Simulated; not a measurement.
# TaO2: stable or not

It was relaxed at this level from a Materials Project cell.

All numbers below come from an electronic-structure code, DFT PBE, scalar-relativistic, plane waves, PAW. Cutoff 420 eV, Γ-centred 8×8×14 mesh (6-atom cell), Gaussian smearing of 0.10 eV, no spin polarisation.

Space group P4_2/mnm (No. 136). a = 4.993 Å, b = 4.993 Å, c = 2.881 Å, α = 90.00°, β = 90.00°, γ = 90.00°
| atom | site | symmetry | x | y | z |
| --- | --- | --- | --- | --- | --- |
| Ta | 2b | m.mm | 0.0000 | 0.0000 | 0.5000 |
| O | 4f | m.2m | 0.7135 | 0.2865 | 0.5000 |

Energies over the elements count from the elements' standard structures at the same level (O₂ as a molecule), with no fitted energy shifts.

Task: These tests were run: energy against the elements; random kick, then relaxation without symmetry; phonons at Γ. What do they show?

Result:

```json
{"test": "energy against the elements", "result": "−2.56 eV/atom"}
{"test": "random kick, then relaxation without symmetry", "result": "returns"}
{"test": "phonons at Γ", "result": "lowest optical mode 95 cm⁻¹"}
```

It fails none of these tests. Competing phases weren't compared here. Phonons away from Γ weren't computed.

These runs have no spin–orbit coupling, which can matter for Ta. The kick test ran on a coarse mesh. The run for the phonons used an 8×8×14 k mesh and Fermi–Dirac smearing of 0.15 eV.

Wall-clock times, where recorded: PBE single point (3 runs, 6 atoms), 2.9 to 12 s each; PBE cell relaxation (6 atoms), 78 s; PBE phonon run, 6.7 min. They ran on one thread of Intel Xeon Platinum 8259CL (Skylake/Cascade Lake). Each time covers all that its run computed. The hosts were shared, so the times are rough. The program was a development build.
